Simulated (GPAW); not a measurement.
# ZrC (Fm-3m) in GPAW: settings compared, part 2 of 2

GPAW 26.7.0. The steps go on from the part before.

## Step 4: Single point, LDA+U

run.py reads:

```python
from ase import Atoms
from ase.dft.bandgap import bandgap
from ase.io import write
from ase.units import GPa
from gpaw import GPAW, PW

atoms = Atoms(['Zr', 'C'],
              cell=[[0.0, 2.365, 2.365],
                    [2.365, 0.0, 2.365],
                    [2.365, 2.365, 0.0]],
              scaled_positions=[[0.5, 0.5, 0.5],
                                [0.0, 0.0, 0.0]],
              pbc=True)

calc = GPAW(mode=PW(550),
            xc='LDA',
            kpts={'size': (8, 8, 8), 'gamma': True},
            occupations={'name': 'fermi-dirac', 'width': 0.05},
            setups={'Zr': ':d,2.0'},
            nbands=18,
            maxiter=120,
            txt='gpaw.txt')
atoms.calc = calc
energy = atoms.get_potential_energy()
forces = atoms.get_forces()
stress = atoms.get_stress()
calc.write('gs.gpw')
write('result.traj', atoms)
print(f'Energy: {energy:.6f} eV')
print('Forces (eV/A):')
print(forces.round(4))
print('Stress (GPa):', (stress / GPa).round(3))
print('Fermi level:', round(calc.get_fermi_level(), 4), 'eV')
print(f'Gap: {bandgap(calc)[0]:.4f} eV, direct: {bandgap(calc, direct=True)[0]:.4f} eV')
```

Potentials or basis: the program's PAW data sets (release 1.2.1) made for this functional, pw.

Launch:

```sh
$ OMP_NUM_THREADS=1 python run.py
```

gpaw.txt:

```text
__  _  _
 | _ |_)|_||  |
 |__||  | ||/\| - 26.7.0

Input parameters:
  mode=PW(ecut=550.0),
  kpts=MonkhorstPack(size=(8, 8, 8), gamma=True),
  maxiter=120,
  nbands=18,
  occupations=Occupations(name='fermi-dirac', width=0.05),
  setups={'Zr': ':d,2.0'},
  xc=XC(name='LDA')

Diagonalizing LCAO Hamiltonian
Converting LCAO to pw mode

               Zr

       C

Atoms  # Å, Bohr magnetons
|   | symbol |        x |        y |        z |    initial magnetic moments |
|---|--------|----------|----------|----------|-----------------------------|
| 0 |     Zr | 2.365000 | 2.365000 | 2.365000 | ( 0.0000,  0.0000,  0.0000) |
| 1 |      C | 0.000000 | 0.000000 | 0.000000 | ( 0.0000,  0.0000,  0.0000) |

Unit cell  # Å
| periodic |        x |        y |        z |  lengths |    angles |
|----------|----------|----------|----------|----------|-----------|
|      yes | 0.000000 | 2.365000 | 2.365000 | 3.344615 | 60.000000 |
|      yes | 2.365000 | 0.000000 | 2.365000 | 3.344615 | 60.000000 |
|      yes | 2.365000 | 2.365000 | 0.000000 | 3.344615 | 60.000000 |

Number of symmetries: 48
Symmetry operations  # r_c * U_cc + t_c -> r_c
|    | kind |            matrix            |
|----|------|------------------------------|
|  0 |  σ   |  1, 0, 0,  1, 0,-1,  1,-1, 0 |
|  1 |  C2  |  1, 0, 0,  1,-1, 0,  1, 0,-1 |
|  2 |  E   |  1, 0, 0,  0, 1, 0,  0, 0, 1 |
|  3 |  σ   |  1, 0, 0,  0, 0, 1,  0, 1, 0 |
|  4 |  C4  |  1, 0,-1,  1, 0, 0,  1,-1, 0 |
|  5 |  S6  |  1, 0,-1,  1,-1, 0,  1, 0, 0 |
|  6 |  σ   |  1, 0,-1,  0, 1,-1,  0, 0,-1 |
|  7 |  C3  |  1, 0,-1,  0, 0,-1,  0, 1,-1 |
|  8 |  S6  |  1,-1, 0,  1, 0, 0,  1, 0,-1 |
|  9 |  C4  |  1,-1, 0,  1, 0,-1,  1, 0, 0 |
| 10 |  C3  |  1,-1, 0,  0,-1, 1,  0,-1, 0 |
| 11 |  σ   |  1,-1, 0,  0,-1, 0,  0,-1, 1 |
| 12 |  σ   |  0, 1, 0,  1, 0, 0,  0, 0, 1 |
| 13 |  C4  |  0, 1, 0,  0, 1,-1, -1, 1, 0 |
| 14 |  C3  |  0, 1, 0,  0, 0, 1,  1, 0, 0 |
| 15 |  S6  |  0, 1, 0, -1, 1, 0,  0, 1,-1 |
| 16 |  C2  |  0, 1,-1,  1, 0,-1,  0, 0,-1 |
| 17 |  σ   |  0, 1,-1,  0, 1, 0, -1, 1, 0 |
| 18 |  S4  |  0, 1,-1,  0, 0,-1,  1, 0,-1 |
| 19 |  C4  |  0, 1,-1, -1, 1, 0,  0, 1, 0 |
| 20 |  C3  |  0, 0, 1,  1, 0, 0,  0, 1, 0 |
| 21 |  σ   |  0, 0, 1,  0, 1, 0,  1, 0, 0 |
| 22 |  S6  |  0, 0, 1,  0,-1, 1, -1, 0, 1 |
| 23 |  C4  |  0, 0, 1, -1, 0, 1,  0,-1, 1 |
| 24 |  S4  |  0, 0,-1,  1, 0,-1,  0, 1,-1 |
| 25 |  C3  |  0, 0,-1,  0, 1,-1,  1, 0,-1 |
| 26 |  C2  |  0, 0,-1,  0,-1, 0, -1, 0, 0 |
| 27 |  S6  |  0, 0,-1, -1, 0, 0,  0,-1, 0 |
| 28 |  S4  |  0,-1, 1,  1,-1, 0,  0,-1, 0 |
| 29 |  C4  |  0,-1, 1,  0, 0, 1, -1, 0, 1 |
| 30 |  C2  |  0,-1, 1,  0,-1, 0,  1,-1, 0 |
| 31 |  σ   |  0,-1, 1, -1, 0, 1,  0, 0, 1 |
| 32 |  C3  |  0,-1, 0,  1,-1, 0,  0,-1, 1 |
| 33 |  S6  |  0,-1, 0,  0, 0,-1, -1, 0, 0 |
| 34 |  S4  |  0,-1, 0,  0,-1, 1,  1,-1, 0 |
| 35 |  C2  |  0,-1, 0, -1, 0, 0,  0, 0,-1 |
| 36 |  C2  | -1, 1, 0,  0, 1, 0,  0, 1,-1 |
| 37 |  S6  | -1, 1, 0,  0, 1,-1,  0, 1, 0 |
| 38 |  S4  | -1, 1, 0, -1, 0, 1, -1, 0, 0 |
| 39 |  C3  | -1, 1, 0, -1, 0, 0, -1, 0, 1 |
| 40 |  S6  | -1, 0, 1,  0, 0, 1,  0,-1, 1 |
| 41 |  C2  | -1, 0, 1,  0,-1, 1,  0, 0, 1 |
| 42 |  C3  | -1, 0, 1, -1, 1, 0, -1, 0, 0 |
| 43 |  S4  | -1, 0, 1, -1, 0, 0, -1, 1, 0 |
| 44 |  C2  | -1, 0, 0,  0, 0,-1,  0,-1, 0 |
| 45 |  i   | -1, 0, 0,  0,-1, 0,  0, 0,-1 |
| 46 |  σ   | -1, 0, 0, -1, 1, 0, -1, 0, 1 |
| 47 |  C2  | -1, 0, 0, -1, 0, 1, -1, 1, 0 |

BZ-sampling:
  Number of BZ points: 512
  Number of IBZ points: 29

  Monkhorst-Pack size: [8, 8, 8]
  Monkhorst-Pack shift: [0.0625, 0.0625, 0.0625]

K-points  # in reciprocal-cell coordinates
|     |                                coordinates |     weight |
|-----|--------------------------------------------|------------|
|   0 | (  0.00000000,   0.00000000,   0.00000000) | 0.00195312 |
|   1 | (  0.12500000,   0.12500000,   0.00000000) | 0.01171875 |
|   2 | (  0.12500000,   0.12500000,   0.12500000) | 0.01562500 |
|   3 | (  0.25000000,   0.12500000,   0.12500000) | 0.02343750 |
|   4 | (  0.25000000,   0.25000000,   0.00000000) | 0.01171875 |
|   5 | (  0.25000000,   0.25000000,   0.12500000) | 0.04687500 |
|   6 | (  0.25000000,   0.25000000,   0.25000000) | 0.01562500 |
|   7 | (  0.37500000,   0.25000000,  -0.37500000) | 0.04687500 |
|   8 | (  0.37500000,   0.25000000,   0.12500000) | 0.04687500 |
|   9 | (  0.37500000,   0.25000000,   0.25000000) | 0.04687500 |
| ... |                                            |            |
|  28 | (  0.50000000,   0.50000000,   0.50000000) | 0.00781250 |

Plane wave coefficients: 785
Cutoff: 550.0 eV

Spin-components: 1 (collinear spins)
Bands:           18
Projectors:      11
Spin-degeneracy: 2
Datatype:        complex128

Parallelization:
  kpt:    1
  domain: 1
  band:   1

Density:
  Valence electrons: 16.0
  Components: 1
  Grid points: [20 20 20]
  Charge: 0.0  # |e|

Potential:
  Grid points: [20 20 20]

species:
  Zr:
    name:    Zirconium
    Z:       40.0
    valence: 12
    core:    28
    charge:  0.0  # [|e|]
    Hubbard: {U: 2.0,  # eV
              l: 2,
              scale: True}
    compensation charges:
      type: gauss
      rc: 0.40  # [Å]
      lmax: 2
    cutoffs:
      filter: 2.39  # [Å]
      core: 1.59  # [Å]
    projectors
    | kind |    occ | energy [eV] | rcut [Å] |
    |------|--------|-------------|----------|
    |   4s |  2.000 |     -54.491 |    1.323 |
    |   5s |  2.000 |      -4.587 |    1.323 |
    |   4p |  6.000 |     -32.510 |    1.334 |
    |   5p |  0.000 |      -1.548 |    1.334 |
    |   4d |  2.000 |      -3.736 |    1.244 |
    |    d |        |      23.475 |    1.244 |

    Using partial waves for Zr as LCAO basis

  C:
    name:    Carbon
    Z:       6.0
    valence: 4
    core:    2
    charge:  0.0  # [|e|]
    compensation charges:
      type: gauss
      rc: 0.20  # [Å]
      lmax: 2
    cutoffs:
      filter: 1.14  # [Å]
      core: 1.14  # [Å]
    projectors
    | kind |    occ | energy [eV] | rcut [Å] |
    |------|--------|-------------|----------|
    |   2s |  2.000 |     -13.639 |    0.635 |
    |   2p |  2.000 |      -5.414 |    0.635 |
    |    s |        |      13.573 |    0.635 |
    |    p |        |      21.797 |    0.635 |
    |    d |        |       0.000 |    0.635 |

    Using partial waves for C as LCAO basis

Reference energy: -98805.365233  # eV

eigensolver:
  PPCG
  Converge bands: occupied
  niter=2

density mixing:
  MSR1-Mixer
  Pratt-step length: 0.05
  Maximum mixing coefficient: 0.75
  Old densities: 10
  SVD Regularization: 0.005
  Good broyden scale: 1.0
  Trust region scale: 1.0
  Backstep threshold: 4.0
  History deletion threshold: 6.0
  Fourier metric: weight=20.0, sigma=0.015

occupation numbers:
  Fermi-Dirac:
    width: 0.0500  # eV

poisson solver:
  ecut: 4400.0  # eV

xc functional:
  name: None

convergence criteria:
- Maximum [total energy] change in last 3 cyles: 0.0005 eV / valence electron
- Maximum integral of absolute [dens]ity change: 0.0001 electrons / valence electron
- Maximum integral of absolute [eigenst]ate change: 4e-08 eV^2 / valence electron
maximum number of iterations: 120

SCF iterations
|iter     | |      energy | eigst |  dens |
|---------|-|-------------|-------|-------|
|iter:   1| |  -20.872807 | -0.13 |       |
|iter:   2| |  -20.129231 | -1.75 | -0.77 |
|iter:   3| |  -18.566076 | -1.09 | -0.84 |
|iter:   4| |  -18.569729 | -2.97 | -1.58 |
|iter:   5| |  -18.577914 | -3.22 | -1.78 |
|iter:   6| |  -18.577856 | -4.58 | -2.78 |
|iter:   7| |  -18.577883c| -6.43 | -3.40 |
|iter:   8| |  -18.577888c| -7.66c| -3.88 |
|iter:   9| |  -18.577888c| -8.17c| -5.02c|

Converged in 9 steps
Energy contributions relative to reference atoms: (reference = -98805.365233)

Energy contributions:
  Kinetic:           7.619066
  Coulomb:         -10.555978
  Zero:              0.371736
  External:          0.000000
  Xc:              -16.011363
  Entropy:          -0.002697
  Spinorbit:         0.000000
  ----------------------------
  Free energy:     -18.579237
  Extrapolated:    -18.577888

dipole moment: (-9.394685, -9.394685, -9.394685)  # |e|*Ang

Fermi level: 10.175
Eigenvalues  # (at kpt = [0.000, 0.000, 0.000])
| band index |      eig [eV] | occ [0-2] |
|------------|---------------|-----------|
|          0 |       -38.368 |     2.000 |
|          1 |       -16.117 |     2.000 |
|          2 |       -16.117 |     2.000 |
|          3 |       -16.117 |     2.000 |
|          4 |        -1.016 |     2.000 |
|          5 |        11.102 |     0.000 |
|          6 |        11.102 |     0.000 |
|          7 |        11.102 |     0.000 |
|          8 |        11.570 |     0.000 |
|          9 |        11.570 |     0.000 |
|         10 |        11.570 |     0.000 |
|         11 |        13.076 |     0.000 |
|         12 |        13.076 |     0.000 |
|        ... |               |           |
|         17 |        32.529 |     0.000 |

No gap
No difference between direct/indirect transitions

Forces  # eV/Ang
|       x |        y |       z |
|---------|----------|---------|
| 0.00000 | -0.00000 | 0.00000 |  # Zr   0
| 0.00000 |  0.00000 | 0.00000 |  # C    1

Stress tensor  # eV/Ang^3
|        x |         y |         z |
|----------|-----------|-----------|
| 0.055307 |  0.000000 |  0.000000 |
| 0.000000 |  0.055307 | -0.000000 |
| 0.000000 | -0.000000 |  0.055307 |

# Writing to gs.gpw (mode='')
```

Hardware: 1 thread of Arm Neoverse N1, shared host.

These settings aren't checked as converged: the numbers below hold their error.

What came out:

```
Free energy            : -18.5792 eV
Pressure               : -8.9 GPa
Band gap on the k mesh : none (metal or under the smearing width)
```

Caveat: the cutoff is short for stress and forces, so pressures can be off by a GPa or more; U without spin polarisation on a metal has little footing; the U is typed as a test and isn't derived for this compound.
